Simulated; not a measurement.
# CeSb (Fm-3m): relaxation of cell and atoms with BLYP+D3(BJ)

Aim: the relaxation of cell and atoms of CeSb with BLYP+D3(BJ).

Program: an electronic-structure code. These are calculated values, not measurements. Logs are shortened: lines on timing, memory, paths and dates and some standing lists are left out, and cuts for length are marked.

## 1. The structure

Symmetry: Fm-3m, No. 225, cubic system. Conventional cell: a = 6.399 Å, b = 6.399 Å, c = 6.399 Å, α = 90.00°, β = 90.00°, γ = 90.00°. Around Ce (site symmetry m-3m) lie 6 Sb at 3.20 Å. Sb (site symmetry m-3m) has 6 Ce at 3.20 Å as nearest neighbours.

## 2. Relaxation of cell and atoms, BLYP+D3(BJ), collinear spin, ferromagnetic start

File input.yaml:

```yaml
crystal:
  lattice:
    - [0.0, 3.1995, 3.1995]
    - [3.1995, 0.0, 3.1995]
    - [3.1995, 3.1995, 0.0]
  atoms:
    - { symbol: Ce, position: [0.0, 0.0, 0.0], spin: 1.0 }
    - { symbol: Sb, position: [0.5, 0.5, 0.5] }
hamiltonian:
  xc: blyp
  pseudopotentials: { kind: paw }
  dispersion: d3bj
magnetization:
  spin_polarized: true
kpoints:
  mp_grid: { grid: [7, 7, 7] }
scf:
  occupations: { method: fermi_dirac, width: 0.05 }
output:
  forces: true
  stress: true
  write_density: true
  write_potential: true
  elf: true
  volumetric_format: npy
relax:
  f_tol: 0.01
  max_steps: 40
  cell: { stress_tol: 0.05 }
```

Potentials or basis: built-in PAW.

Started as:

```bash
> dft run input.yaml --threads 2 --pin off --max-ram 5632MiB --backend cpu --events-out ev --progress --plain --runs-dir out
```

Log:

```text
Warning: RAYON_NUM_THREADS=2 ignored (pool sized by the plan → 2); use --threads N
band count auto-derived: 24 (N_el = 27.0; filled up to band 14; 18 by the electrons, moments and atoms)
Engine: dft, aarch64-unknown-linux-gnu
Pseudopotentials: kind: paw
Pseudopotential: Ce, paw, valence charge 12, recommended cutoff 420 eV (normal), Ce.paw
Pseudopotential: Sb, paw, valence charge 15, recommended cutoff 420 eV (normal), Sb.paw
Functional definition: BLYP
  parameter beta = 0.0042
  parameter a = 0.04918
  parameter b = 0.132
  parameter c = 0.2533
  parameter d = 0.349
  exchange = b88_x(beta = beta)
  correlation = lyp_c(a = a, b = b, c = c, d = d)
Crystal: 2 atoms, lattice volume = 65.505 Å³
Basis set: ecut = 420 eV, 1243 PW (Γ), exchange–correlation on 64×64×64 points (8 copies of the dense FFT grid, shifted against one another)
Bands: 24, of which v1, the nominal top of the filled ones, is band 14 counted from 1 (13 counted from 0)
Symmetry: 48 space group operations
Space group: Fm-3m (ITA 225), of the structure as read, at distance tolerance 4.0e-5 Å
Magnetic group: BNS 225.116 (UNI 1618), of the structure as read, at distance tolerance 4.0e-5 Å
k-points: 20 of 343
Non-local potential: Ce, projectors of the file, l = 0: 3, l = 1: 2, l = 2: 2, l = 3: 3
Non-local potential: Sb, projectors of the file, l = 0: 2, l = 1: 2, l = 2: 2, l = 3: 2
PAW form: soft (Blöchl's): semilocal exchange-correlation on the pseudo side does not see the compensation charge
PAW frozen core: Ce, regenerated for the run's functional, and the local potential with it (the file was generated under x = pbe(κ = 0.804, μ = 0.2195149727645171), c = pbe(β = 0.06672455060314922))
PAW frozen core: Sb, regenerated for the run's functional, and the local potential with it (the file was generated under x = pbe(κ = 0.804, μ = 0.2195149727645171), c = pbe(β = 0.06672455060314922))
PAW one-centre angular grid: Ce, 590 points (default); XC on 64 Gauss nodes
PAW one-centre angular grid: Sb, 590 points (default); XC on 64 Gauss nodes
Initial density: superposition of atomic densities (chi_scale 0.1, normalization cell, long waves kept (reshape's long-wave potential 0.00 eV rms))
Starting moments: Σ|m| = 1 μB on 1 of 2 sites
Initial wavefunctions: pseudopotential atomic-orbital guess
Functional: x = b88, c = lyp
SCF iter   1: F=—  HF=-13100.858094 eV  |F-HF|=—  |Δ(HF+E_count)|=         —  Δρ=6.67e-2 (↑5.14e-2 ↓6.67e-2)  dr2=3.29e0  dr2_m=2.64e-1  M=0.543 μB ∫|m|=0.565 μB  β_m=0.30  ethr=3.10e-3  ⟨swp⟩=6.0  Hψ=4652  notcnv=0
Mixer restart at iter 1: flushing history
preconditioner: auto → Kerker (q_TF=auto, 2.354 Å⁻¹)  [metal: Δε(μ)=0.015 eV  Ē_g=4.870 eV  σ=0.050 eV  W_gap=0.08  n_scr=14 (ndim 8)  ℏωp=13.8 eV  f_vac=0.001  D(μ)=5.72/eV (n_scr^D=64)]
spin=Collinear: Kerker preconditioning applied to the charge; magnetization (m = ρ↑ − ρ↓) channel mixes plain (no charge-response kernel on spin).
SCF iter   2: F=—  HF=-13100.444048 eV  |F-HF|=—  |Δ(HF+E_count)|=   4.14e-1  Δρ=4.89e-2 (↑3.07e-2 ↓4.89e-2)  dr2=1.37e0  dr2_m=1.31e-1  M=0.619 μB ∫|m|=0.646 μB  β_m=0.54  ethr=3.10e-3  ⟨swp⟩=3.1  Hψ=2169  notcnv=0
SCF iter   3: F=—  HF=-13100.185955 eV  |F-HF|=—  |Δ(HF+E_count)|=   2.58e-1  Δρ=1.02e-2 (↑9.15e-3 ↓1.02e-2)  dr2=3.98e-2  dr2_m=3.11e-2  M=0.759 μB ∫|m|=0.803 μB  β_m=0.77  ethr=3.10e-3  ⟨swp⟩=3.4  Hψ=2302  notcnv=0
SCF iter   4: F=—  HF=-13100.377355 eV  |F-HF|=—  |Δ(HF+E_count)|=         —  Δρ=1.11e-2 (↑1.11e-2 ↓3.16e-3)  dr2=3.37e-2  dr2_m=2.65e-2  M=0.847 μB ∫|m|=0.900 μB  β_m=1.00  ethr=1.48e-4  ⟨swp⟩=3.3  Hψ=2327  notcnv=0
Mixer restart at iter 4: flushing history
SCF iter   5: F=—  HF=-13100.372333 eV  |F-HF|=—  |Δ(HF+E_count)|=   5.02e-3  Δρ=3.58e-3 (↑3.58e-3 ↓8.81e-4)  dr2=1.02e-2  dr2_m=1.95e-3  M=0.883 μB ∫|m|=0.937 μB  β_m=0.77  ethr=1.85e-4  ⟨swp⟩=3.0  Hψ=2123  notcnv=0
SCF iter   6: F=—  HF=-13100.380625 eV  |F-HF|=—  |Δ(HF+E_count)|=   8.29e-3  Δρ=2.22e-3 (↑2.22e-3 ↓6.17e-4)  dr2=4.67e-3  dr2_m=7.19e-4  M=0.896 μB ∫|m|=0.952 μB  β_m=0.66  ethr=3.79e-5  ⟨swp⟩=2.2  Hψ=1754  notcnv=0
SCF iter   7: F=—  HF=-13100.385359 eV  |F-HF|=—  |Δ(HF+E_count)|=   4.73e-3  Δρ=5.94e-4 (↑5.94e-4 ↓2.68e-4)  dr2=4.57e-4  dr2_m=4.64e-5  M=0.911 μB ∫|m|=0.971 μB  β_m=0.94  ethr=1.73e-5  ⟨swp⟩=2.1  Hψ=1997  notcnv=0
SCF iter   8: F=—  HF=-13100.385648 eV  |F-HF|=—  |Δ(HF+E_count)|=   2.90e-4  Δρ=1.62e-4 (↑1.62e-4 ↓6.35e-5)  dr2=3.08e-5  dr2_m=4.65e-6  M=0.915 μB ∫|m|=0.976 μB  β_m=0.91  ethr=1.69e-6  ⟨swp⟩=2.0  Hψ=1659  notcnv=0
SCF iter   9: F=—  HF=-13100.386177 eV  |F-HF|=—  |Δ(HF+E_count)|=   5.28e-4  Δρ=6.86e-5 (↑6.86e-5 ↓2.32e-5)  dr2=4.34e-6  dr2_m=6.60e-7  M=0.915 μB ∫|m|=0.977 μB  β_m=0.93  ethr=1.14e-7  ⟨swp⟩=2.0  Hψ=1756  notcnv=0
[... 48 lines left out ...]
SCF iter   1: F=—  HF=-13100.394578 eV  |F-HF|=—  |Δ(HF+E_count)|=         —  Δρ=1.84e-5 (↑1.75e-5 ↓1.84e-5)  dr2=1.06e-7  dr2_m=5.66e-9  M=0.880 μB ∫|m|=0.934 μB  β_m=0.65  ethr=3.07e-7  ⟨swp⟩=3.0  Hψ=7002  notcnv=0
preconditioner: auto → Kerker (q_TF=auto, 2.365 Å⁻¹)  [metal: Δε(μ)=0.010 eV  Ē_g=10.477 eV  σ=0.050 eV  W_gap=0.05  n_scr=14 (ndim 8)  ℏωp=18.0 eV  f_vac=0.002  D(μ)=4.21/eV (n_scr^D=58)]
spin=Collinear: Kerker preconditioning applied to the charge; magnetization (m = ρ↑ − ρ↓) channel mixes plain (no charge-response kernel on spin).
SCF iter   2: F=—  HF=-13100.394576 eV  |F-HF|=—  |Δ(HF+E_count)|=   1.99e-6  Δρ=7.14e-6 (↑6.98e-6 ↓7.14e-6)  dr2=1.86e-8  dr2_m=1.22e-9  M=0.880 μB ∫|m|=0.934 μB  β_m=0.65  ethr=3.93e-10  ⟨swp⟩=3.2  Hψ=1969  notcnv=0
SCF iter   3: F=—  HF=-13100.394576 eV  |F-HF|=—  |Δ(HF+E_count)|=   3.71e-8  Δρ=8.82e-7 (↑8.82e-7 ↓4.44e-7)  dr2=6.22e-10  dr2_m=8.80e-11  M=0.880 μB ∫|m|=0.934 μB  β_m=0.66  ethr=6.90e-11  ⟨swp⟩=2.0  Hψ=1467  notcnv=0
SCF iter   4: F=—  HF=-13100.394576 eV  |F-HF|=—  |Δ(HF+E_count)|=  5.46e-12  Δρ=2.96e-7 (↑2.96e-7 ↓1.68e-7)  dr2=4.58e-11  dr2_m=9.40e-12  M=0.880 μB ∫|m|=0.934 μB  β_m=0.79  ethr=2.30e-12  ⟨swp⟩=2.7  Hψ=1612  notcnv=0
SCF iter   5: F=—  HF=-13100.394576 eV  |F-HF|=—  |Δ(HF+E_count)|=  8.55e-11  Δρ=1.17e-7 (↑1.17e-7 ↓6.26e-8)  dr2=8.18e-12  dr2_m=1.69e-12  M=0.880 μB ∫|m|=0.934 μB  β_m=0.90  ethr=1.00e-12  ⟨swp⟩=2.5  Hψ=1495  notcnv=0
SCF iter   6: F=-13100.394576 eV  HF=-13100.394576 eV  |F-HF|=3.64e-12  |Δ(HF+E_count)|=  1.82e-11  Δρ=6.18e-8 (↑6.18e-8 ↓2.60e-8)  dr2=4.20e-12  dr2_m=3.34e-13  M=0.880 μB ∫|m|=0.934 μB  ethr=1.00e-12  ⟨swp⟩=4.8  Hψ=3816  notcnv=0
SCF 4 converged in 6 iterations: F = -13100.394576 eV  dr2 = 4.20e-12
relax step   4: F+E_penalty+E_count = -13100.39457642 eV  Δ(F+E_penalty+E_count) = +3.154e-4 eV  max|allowed force component| = 1.746e-28 eV/Å  Δτ_max = 0.0000 Å  P = -0.022 GPa  Ω = 63.626 Å³  stress off target by 2.20e-2 GPa  SCF on the basis re-selected at this cell (its energy is not comparable with the rows above)  (6 SCF iters)
basis re-selected at this cell: Δ(F+E_penalty+E_count) = +3.154e-4 eV, ΔP = -0.001 GPa vs the last step (what re-selecting the basis moved, of the pressure what is left beyond the Pulay correction that the steps carried, after the strain that the cell walked since its last selection, with what the two solves' SCF thresholds leave and, on support functions, any second-order correction that the steps lacked; it is no measure of the basis error at this ecutwfc). The dense FFT grid was sized anew with the basis: this SCF ran on 30×30×30 points, the steps before it on 32×32×32, so part of this shift can come from that change (see relax.cell in the input reference). This SCF's stress stands 2.20e-2 GPa from its target on what of the cell is left free (relax.cell.stress_tol is 5.00e-2 GPa) and its largest allowed force component is 1.75e-28 eV/Å (relax.f_tol is 1.00e-2 eV/Å): within both
SCF converged after 6 iterations
Magnetization: 0.8799 μB (13.9400 up, 13.0600 down)
Absolute magnetization: 0.9338 μB (∫|ρ↑−ρ↓|, with the PAW one-centre terms)
Spin contamination: 0.0116 ħ² per cell (⟨S²⟩ above its minimum at these occupations)
Per-site moments (μB) at R_I (Å): [(0.847258485666982, 1.307049326332507), (-0.02377784778576952, 1.307049326332507)]
Free energy (F): -13100.394576 eV
Harris-Foulkes:  -13100.394576 eV  (|F-HF|=3.64e-12)
Internal energy: -13100.358388 eV  (E = F + TS)
E sigma→0 (E₀):  -13100.376482 eV
Entropy (-TS):   -0.036189 eV (-18.094 meV/atom)
Fermi energy:    11.603341 eV
--- Per-component energies (eV) ---
  E_band       = -171.281377
  E_kinetic    = 578.584784
  E_local      = -2079.791161  (includes V_loc(G=0)·N_el)
  E_nonlocal   = 323.217650
  E_hartree    = 901.847844
  E_xc         = -356.038806
  E_vxc        = -336.643659  (∫ρ·V_xc dr)
  E_paw        = -10098.216277  (= ΣΔE_a)
  E_vpaw       = -460.344628  (= ΣTr[D̂ρ^β])
  E_aug_tail   = -0.000001  (compensation charges beyond the density's cutoff)
  E_ewald      = -2367.805781
  E_disp       = -2.196193  (pairwise vdW)
  E_core_change = 0.039554  (= ΣΔE_core)
  E_smearing   = -0.036189  (= −TS)
  E_closure    = -0.000000  (closes the sum)
  Σ components = -13100.394576   (vs F -13100.394576, Δ=0.00e0)
--- Forces (eV/Å), atoms counted from 1 ---
  atom   1  Ce    -0.00000000    -0.00000000     0.00000000
  atom   2  Sb     0.00000000    -0.00000000     0.00000000
  max |Σ_I F_I| component: 3.24e-28 eV/Å
--- Stress (GPa, compression-positive) ---
       -0.021992      -0.000000      -0.000000
       -0.000000      -0.021992      -0.000000
       -0.000000      -0.000000      -0.021992
  P = ⅓ Tr σ = -0.0220 GPa (-0.220 kbar)
--- Band table (eV; the first three rows and the last of 40) ---
  k-point 0 ↑: bands = ["-23.3334", "-16.4308", "-16.4308", "-16.3968", "-16.3968", "-16.3968", "-6.0248", "-6.0248", "-6.0248", "1.9907", "10.8819", "10.8819", "10.8819", "11.4213", "12.2244", "12.2244", "12.2244", "12.4508", "12.4508", "12.4508", "13.1838", "13.1838", "13.2917", "13.2917"]
  k-point 1 ↑: bands = ["-23.3300", "-16.4314", "-16.4314", "-16.3967", "-16.3964", "-16.3964", "-6.0911", "-6.0249", "-6.0249", "2.2174", "10.2580", "10.5656", "10.5656", "11.4146", "12.0500", "12.1177", "12.1177", "12.2211", "12.2211", "12.2259", "12.8933", "12.8933", "13.4658", "14.8385"]
  k-point 2 ↑: bands = ["-23.3224", "-16.4328", "-16.4328", "-16.3964", "-16.3955", "-16.3955", "-6.2332", "-6.0249", "-6.0249", "2.7773", "8.9434", "9.9275", "9.9275", "11.4479", "11.8620", "11.9181", "11.9181", "12.0902", "12.0902", "12.2295", "13.5807", "13.5807", "13.8517", "16.7827"]
  k-point 19 ↓: bands = ["-22.9298", "-16.4364", "-16.4290", "-16.4001", "-16.3989", "-16.3969", "-5.9181", "-5.9157", "-5.8082", "2.9469", "9.1809", "9.7731", "9.8980", "12.1440", "12.2443", "12.3453", "12.3598", "12.3845", "12.5347", "12.9094", "13.8194", "14.5642", "15.5236", "15.5396"]
--- Relaxed structure (3 steps of the walk, 3 accepted, 1 SCFs on fresh bases) ---
  F+E_penalty+E_count = -13100.39457642 eV   max|allowed force component| = 1.746e-28 eV/Å   (the final SCF, on the basis selected at the relaxed cell)
  cell:  # Å, volume = 63.6259 Å³
    - [1.5286116098686767e-34, 3.1686044274727445, 3.1686044274727445]
    - [3.1686044274727445, 1.2738430082238973e-33, 3.1686044274727445]
    - [3.1686044274727445, 3.1686044274727445, 3.10817694006631e-33]
  atoms:
    - { symbol: Ce, position: [1.404543377686189e-34, -2.1068150665287614e-34, -5.016226348893856e-35] }
    - { symbol: Sb, position: [0.49999999999999994, 0.49999999999999994, 0.49999999999999994] }
```

Wall time 9.4 s (2 threads of Arm Neoverse V2, shared host); peak memory 0.4 GiB.

What came out:

```
Free energy                            : -13100.3946 eV
Relaxed volume                         : 31.81 Å³/atom
Relaxed cell                           : a = 4.481 Å, b = 4.481 Å, c = 4.481 Å, α = 60.00°, β = 60.00°, γ = 60.00°
Space group after relaxing (to 0.05 Å) : Fm-3m (No. 225)
Energy gained by relaxing              : 4.2 meV/atom
Ionic steps                            : 4
Pressure after relaxing                : 0.0 GPa
Band gap on the k mesh                 : none (metal or under the smearing width)
Net moment                             : 0.88 μB per cell
Absolute moment                        : 0.93 μB per cell
Site moments                           : Ce +0.85; Sb -0.02 μB
```

The path:
```csv
step,energy change (eV),largest force (eV/Å),volume (Å³)
1,0.0000,0.0000,65.51
2,-0.0076,0.0000,62.87
3,-0.0087,0.0000,63.63
4,-0.0084,0.0000,63.63
```

Final structure:
```xyz
2
Lattice="0.0000 3.1686 3.1686 3.1686 0.0000 3.1686 3.1686 3.1686 0.0000" Properties=species:S:1:pos:R:3 pbc="T T T"
Ce    0.0000    0.0000    0.0000
Sb    3.1686    3.1686    3.1686
```

Caveat: the magnetic or orbital state may not be the lowest; the plane-wave basis is chosen anew once the cell has moved, so the energies of steps on either side of that aren't comparable; spin-orbit coupling is left out, which moves the levels of the heavy elements; without U or exact exchange the f levels are misplaced, which can close gaps and shift moments and volumes; pairwise dispersion overbinds metals, which lowers pressure and volume; the PAW data sets come from PBE, with cores solved anew for the run's functional, which leaves a small shift of forces and pressure.
